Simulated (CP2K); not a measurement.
Runs of CP2K 2026.2 on NaTiO2. The structure is trigonal, space group R-3m (No. 166). Conventional cell: a = 3.013 Å, b = 3.013 Å, c = 16.197 Å, α = 90.00°, β = 90.00°, γ = 120.00°. Ti (site symmetry -3m) is surrounded by 6 O at 2.07 Å. Na (site symmetry -3m) is surrounded by 6 O at 2.35 Å. O (site symmetry 3m) has 3 Ti at 2.07 Å and 3 Na at 2.35 Å as nearest neighbours. The cell comes from a database or a generator and needn't be the stable form of this composition.

```tsv
task	level	points a segment of the path (NPOINTS)	bands added on the path	cutoff of the non-local correlation (Ry)	gap on the mesh (eV)	pressure (GPa)	largest force (eV/Å)
single point	PW91	-	-	-	none	2.5	0.21
band structure	LDA	10	4	-	none	-7.1	0.05
single point	HLE16	-	-	-	none	-19.3	1.53
single point	PBE	-	-	-	none	3.0	0.25
single point	vdW-DF2	-	-	150 Ry	none	(b)	0.59
band structure	PBEsol	10	4	-	none	-2.3	0.05
band structure	r2SCAN	10	4	-	none	(a)	(c)
```

Alike in all rows: potentials or basis POTENTIAL_UZH Ti GTH-PBE-q12, Na GTH-PBE-q9, O GTH-PBE-q6; TZVP-MOLOPT-PBE-GTH basis; no spin polarisation; cell as given; k mesh 10 × 10 × 10; smearing fermi-dirac 0.05 eV.

Task: Estimate the missing entries.

Result: (a) -1.4; (b) 9.0; (c) 0.10.

Caveats: the basis of atomic orbitals isn't converged, which shifts pressures, moduli and gaps; an odd number of electrons without spin polarisation forces a metal; a magnetic or distorted state may lie lower; semilocal functionals often make such compounds metallic where correlation or magnetic order opens a gap, which also shifts bond lengths; the potentials were made for another functional, which shifts forces and pressure (some runs); the potentials were made for a functional far from this one (some runs).

A gap of «none» marks a metal or a gap under the smearing width.

Wall times with 4 atoms in the input: LDA band structure, 6.4 min; PBE single point, 6.6 min; PBEsol band structure, 6.7 min; vdW-DF2 single point, 7 min; PW91 single point, 7.1 min; HLE16 single point, 10 min; r2SCAN band structure, 14 min. They ran on one thread of Arm Neoverse V1. Launch command of the longest: `OMP_NUM_THREADS=1 cp2k.psmp -i natio2_bands.inp -o natio2_bands.out`. This isn't a like-for-like benchmark. The hosts were shared with other jobs.
